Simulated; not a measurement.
# SnP (I4mm): a single-point run

Aim: a sound single-point run of SnP (I4mm). The structure is shown as the input types it.

Method: DFT PBE, scalar-relativistic, plane waves, PAW.

2 further runs of the same task are left out: 2 that didn't finish. Runs told in other sessions of the task aren't counted.

### 1 The system as given

The structure is tetragonal, space group I4mm (No. 107). Conventional cell: a = 3.865 Å, b = 3.865 Å, c = 6.090 Å, α = 90.00°, β = 90.00°, γ = 90.00°. Sn (site symmetry 4mm) has 5 P at 2.64 to 2.76 Å in its first shell of neighbours. P (site symmetry 4mm) is surrounded by 5 Sn at 2.64 to 2.76 Å.

Structure file:

```cif
data_structure
_symmetry_space_group_name_H-M 'I4mm'
_symmetry_Int_Tables_number 107
_cell_length_a 3.8654
_cell_length_b 3.8654
_cell_length_c 6.0902
_cell_angle_alpha 90.000
_cell_angle_beta 90.000
_cell_angle_gamma 90.000
_cell_volume 91.00
loop_
_atom_site_label
_atom_site_type_symbol
_atom_site_symmetry_multiplicity
_atom_site_Wyckoff_symbol
_atom_site_fract_x
_atom_site_fract_y
_atom_site_fract_z
_atom_site_occupancy
Sn1 Sn 2 a 0.50000 0.50000 0.49763 1
P1 P 2 a 0.00000 0.00000 0.43037 1
```

### 2 The calculation

input.yaml reads:

```yaml
crystal:
  lattice:
    - [-1.932694202, 1.932694202, 3.0451007775]
    - [1.932694202, -1.932694202, 3.0451007775]
    - [1.932694202, 1.932694202, -3.0451007775]
  atoms:
    - { symbol: Sn, position: [-0.0023678849, -0.0023678849, 0.0] }
    - { symbol: P, position: [0.4303678849, 0.4303678849, 0.0] }
basis:
  ecutwfc: 420
  ecutrho_ratio: 4
kpoints:
  mp_grid: { grid: [1, 1, 1] }
hamiltonian:
  xc: pbe
scf:
  occupations: { method: gaussian, width: 0.05 }
  max_iter: 75
output:
  forces: true
  stress: true
```

On the command line:

```console
$ dft run input.yaml --threads 2 --pin off --max-ram 2662MiB --backend cpu --events-out ev --progress --plain --runs-dir out
```

What happens when this is run?

This run ends as converged. It gives a pressure of 75 GPa and a largest force of 3.3 eV/Å, which is large; a structure far from rest gives such values too, whatever the setting.

Look at the input: kpoints.mp_grid.grid is [1, 1, 1]. One k-point can't sample the Brillouin zone of so small a cell.

Run again and compare: set kpoints.mp_grid.grid to [12, 12, 12].

Of two timed runs behind this (inputs of 2 atoms), the shorter needed 0.34 s of wall time and the longer 30 s, on 2 threads of Arm Neoverse V2. For example: PBE single point, 30 s. The hosts were shared, and the program was a development build.
